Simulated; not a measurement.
A plane-wave DFT run (scalar-relativistic PAW potentials unless the input names others): input and command.

```yaml
crystal:
  lattice:
    - [3.035118073, 0.0, 0.0]
    - [0.0, 3.035118073, 0.0]
    - [0.0, 0.0, 3.035118073]
  atoms:
    - { symbol: Al, position: [0.0, 0.0, 0.0] }
    - { symbol: Pt, position: [0.5, 0.5, 0.5] }
basis:
  ecutwfc: "40 Ry/bohr"
kpoints:
  mp_grid: { grid: [14, 14, 14] }
hamiltonian:
  xc: r2scan
scf:
  occupations: { method: gaussian, width: 0.1 }
  max_iter: 50
output:
  forces: true
  eigenvalues: true
  stress: true
```

```bash
dft run input.yaml --threads 1 --pin off --max-ram 2560MiB --backend cpu --events-out ev --progress --plain --runs-dir out
```

Question: What is wrong with this input?

Answer: The program refuses it, because of a cutoff in the wrong unit (basis.ecutwfc: 500 → "40 Ry/bohr"). With the sound run's settings it is accepted.

Abridged log:
```
Error: YAML parse error: error: line 10 column 12: unknown unit factor `Ry/bohr`
  --> <input>:10:12
   |
 8 |     - { symbol: Pt, position: [0.5, 0.5, 0.5] }
 9 | basis:
10 |   ecutwfc: "40 Ry/bohr"
   |            ^ unknown unit factor `Ry/bohr`
11 | kpoints:
12 |   mp_grid: { grid: [14, 14, 14] }
   |
```